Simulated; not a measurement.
Geometry optimisation: input, command and trajectory.

```yaml
crystal:
  lattice:
    - [3.9014157032, 0.0, 0.0]
    - [-1.9507078516, 3.3787251097, 0.0]
    - [0.0, 0.0, 5.2567077851]
  atoms:
    - { symbol: Ni, position: [0.0, 0.0, 0.0] }
    - { symbol: Te, position: [0.3333333333, 0.6666666667, 0.2519051013] }
    - { symbol: Te, position: [0.6666666667, 0.3333333333, 0.7480948987] }
basis:
  ecutwfc: 420
kpoints:
  mp_grid: { grid: [12, 12, 8] }
hamiltonian:
  xc: pbe
  dispersion: d3bj
scf:
  occupations: { method: gaussian, width: 0.1 }
output:
  forces: true
  stress: true
  eigenvalues: true
relax:
  adjacent_minimum: "off"
  f_tol: 0.01
  max_steps: 30
  cell: { stress_tol: 0.1, fix: [volume] }
```

```bash
dft run input.yaml --threads 1 --pin off --max-ram 2560MiB --backend cpu --events-out ev --progress --plain --runs-dir out
```

Computed with DFT PBE+D3(BJ), scalar-relativistic, plane waves, PAW.

The volume is held at 1.06 times that of the relaxed cell.

Of 5 frames 4 are shown, positions in Å and forces in eV/Å; the SCF threshold varies from step to step. Steps run on the plane waves of an earlier cell, with a Pulay correction in the pressure. The basis is chosen afresh for the last frame, the zero of the energies, and at times for earlier ones too; energy and pressure step there, also at an unchanged geometry. The mark taken_back stands on steps that the optimiser undid.

```xyz
3
Lattice="3.9014 0.0000 0.0000 -1.9507 3.3787 0.0000 0.0000 0.0000 5.2567" Properties=species:S:1:pos:R:3:forces:R:3 pbc="T T T" step=1 free_energy_over_end_meV_per_atom=1.74 pressure_GPa=-3.83
Ni    0.0000    0.0000    0.0000    0.0000    0.0000    0.0000
Te    0.0000    2.2525    1.3242    0.0000    0.0000   -0.1755
Te    1.9507    1.1262    3.9325    0.0000    0.0000    0.1755
3
Lattice="3.8911 0.0000 0.0000 -1.9456 3.3698 0.0000 0.0000 0.0000 5.2845" Properties=species:S:1:pos:R:3:forces:R:3 pbc="T T T" step=2 free_energy_over_end_meV_per_atom=2.30 pressure_GPa=-2.20 taken_back
Ni    0.0000    0.0000    0.0000    0.0000    0.0000    0.0000
Te    0.0000    2.2465    1.2808    0.0000    0.0000    0.2448
Te    1.9456    1.1233    4.0038    0.0000    0.0000   -0.2448
3
Lattice="3.8895 0.0000 0.0000 -1.9448 3.3684 0.0000 0.0000 0.0000 5.2889" Properties=species:S:1:pos:R:3:forces:R:3 pbc="T T T" step=3 free_energy_over_end_meV_per_atom=0.07 pressure_GPa=-3.12
Ni    0.0000    0.0000    0.0000    0.0000    0.0000    0.0000
Te    0.0000    2.2456    1.3104    0.0000    0.0000   -0.0126
Te    1.9448    1.1228    3.9785    0.0000    0.0000    0.0126
3
Lattice="3.8841 0.0000 0.0000 -1.9421 3.3637 0.0000 0.0000 0.0000 5.3036" Properties=species:S:1:pos:R:3:forces:R:3 pbc="T T T" step=5 free_energy_over_end_meV_per_atom=0.00 pressure_GPa=-2.98
Ni    0.0000    0.0000    0.0000    0.0000    0.0000    0.0000
Te    0.0000    2.2425    1.3111    0.0000    0.0000    0.0046
Te    1.9421    1.1212    3.9926    0.0000    0.0000   -0.0046
```

The run took 77 s on 1 thread of Arm Neoverse V1, on a shared host, peak memory 0.5 GiB.

Spin polarisation was left out, and a magnetic state may lie lower.